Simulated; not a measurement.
## Pa: single point with PBE+U

The system is Pa.

```
Pa
1.0
    -1.96250    1.96250    1.61900
     1.96250   -1.96250    1.61900
     1.96250    1.96250   -1.61900
Pa
1
Direct
  0.00000 0.00000 0.00000
```

* Program: an electronic-structure code
* Task: single point
* Functional: PBE
* Potentials or basis: built-in PAW
* Cutoff: 420 eV
* Density cutoff: 1680 eV
* k mesh: 11 × 11 × 11
* Occupations: fermi-dirac, width 0.05 eV
* Spin: no spin polarisation
* Hubbard terms: Pa f U = 6 eV
* Hubbard projectors: all-electron-atomic
* Double counting: fll (the default)

```json
{"Pressure": "29.8 GPa", "Band gap on the k mesh": "none (metal or under the smearing width)"}
```

Stress tensor (GPa, compression positive):
```
30.54  0.00  0.00
 0.00 30.54  0.00
 0.00  0.00 28.32
```

Levels at points of the mesh, in eV from the Fermi level:
| k point | band 4 | band 5 | band 6 | band 7 | band 8 | band 9 |
| --- | --- | --- | --- | --- | --- | --- |
| (0.00, 0.00, 0.00) | -17.78 | -5.76 | -1.37 | -0.58 | -0.58 | 1.50 |

Eigenvalues of the final occupation matrices:
| site | spin | trace | eigenvalues |
| --- | --- | --- | --- |
| site 1 | 1 | 0.80 | 0.04 0.05 0.05 0.05 0.06 0.27 0.27 |

Wall time 5 s on 2 threads of Arm Neoverse V1, with other jobs on the host, peak memory 0.36 GiB.

Caveat: the magnetic or orbital state may not be the lowest; the pressure on the cell as given is tens of GPa; spin-orbit coupling is left out, which moves the levels of the heavy elements; U without spin polarisation on a metal has little footing; the U is typed as a test and isn't derived for this compound.
